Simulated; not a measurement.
HfCo: reading a single point

```xyz
2
Lattice="3.2152 0.0000 0.0000 0.0000 3.2152 0.0000 0.0000 0.0000 3.2152" Properties=species:S:1:pos:R:3 pbc="T T T"
Hf    1.6076    1.6076    1.6076
Co    0.0000    0.0000    0.0000
```

Single point with PBE, no spin polarisation. Cutoff 420 eV, PAW datasets, 10×10×10 Γ-centred k mesh, fermi-dirac filling (width 0.1 eV).

**Question.** Describe some of the short contacts.

**Answer.** Hf–Co at 2.78 Å: least valence density 0.26 e/Å³ and ELF 0.24 there. Hf–Hf at 3.22 Å: least valence density 0.17 e/Å³ and ELF 0.21 there. Co–Co at 3.22 Å: least valence density 0.19 e/Å³ and ELF 0.45 there. These are pseudo-fields; inside the PAW spheres they differ from the all-electron ones.

**Question.** Is there a gap?

**Answer.** It is a metal, with about 2.7 states/eV a cell as the mean within 0.25 eV of the Fermi level, mostly Co d (60 %) and Hf d (27 %).

**Question.** What is the formation energy?

**Answer.** -0.33 eV an atom against the elements' usual phases (free molecules for gases, crystals otherwise, with no correction for O₂ or N₂), so it is bound against them; other compounds may still compete. Relaxing would lower it.

**Question.** Is the cell too large or too small?

**Answer.** The pressure is -8.5 GPa (compression positive), so with the atoms held at these fractions the cell would first shrink.

**Question.** Which element gives electrons and which takes them?

**Answer.** Bader charges in e: Hf +1.26, Co -1.26. In the mean Hf gives up most and Co takes most.

Origin: a database entry at a rescaled volume. Caveats: no spin polarisation, so a magnetic state may lie lower.

The run behind this (2 atoms in its input) took 18 s on one thread (processor not recorded). The program was a development build.
